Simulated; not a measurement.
# Two runs on ThAs

The cell is COD entry 9008741, as deposited and not checked against the literature; nothing was relaxed. The listed cell was then made from it by scaling, straining or moving an atom.

First run: DFT, PBE, all-electron LAPW, scalar-relativistic.

```yaml
crystal:
  lattice:
    - [0.0, 2.9255626535, 2.9255626535]
    - [2.9255626535, 0.0, 2.9255626535]
    - [2.9255626535, 2.9255626535, 0.0]
  atoms:
    - { symbol: Th, position: [0.0, 0.0, 0.0] }
    - { symbol: As, position: [0.5, 0.5, 0.5] }
kpoints:
  mp_grid: { grid: [11, 11, 11] }
scf:
  occupations: { method: fermi_dirac, width: 0.08 }
hamiltonian:
  xc: pbe
  pseudopotentials: { kind: all_electron, lapw: { basis_error: 0.001 } }
output:
  forces: true
  stress: true
  eigenvalues: true
```

Result: converged; pressure 9.71 GPa; 9 SCF iterations.

Spin–orbit coupling is left out, though it moves levels of the heavy atoms by tenths of an eV or more.

The input is then changed:

```diff
@@ -14,4 +14,5 @@
   xc: pbe
   pseudopotentials: { kind: all_electron, lapw: { basis_error: 0.001 } }
+  dispersion: d4
 output:
   forces: true
```

Q: What does the second run give?

A: It converged; pressure 6.29 GPa; 9 SCF iterations.

Of two timed runs behind this (inputs of 2 atoms), the shorter took 6.4 s of wall time and the longer 6.5 s, on one thread of AMD EPYC 9R45 (Zen 5). Launch command: `dft run input.yaml --threads 1 --pin off --max-ram 2048MiB --backend cpu --events-out ev --progress --plain --runs-dir out`. The hosts were shared, and the program was a development build.
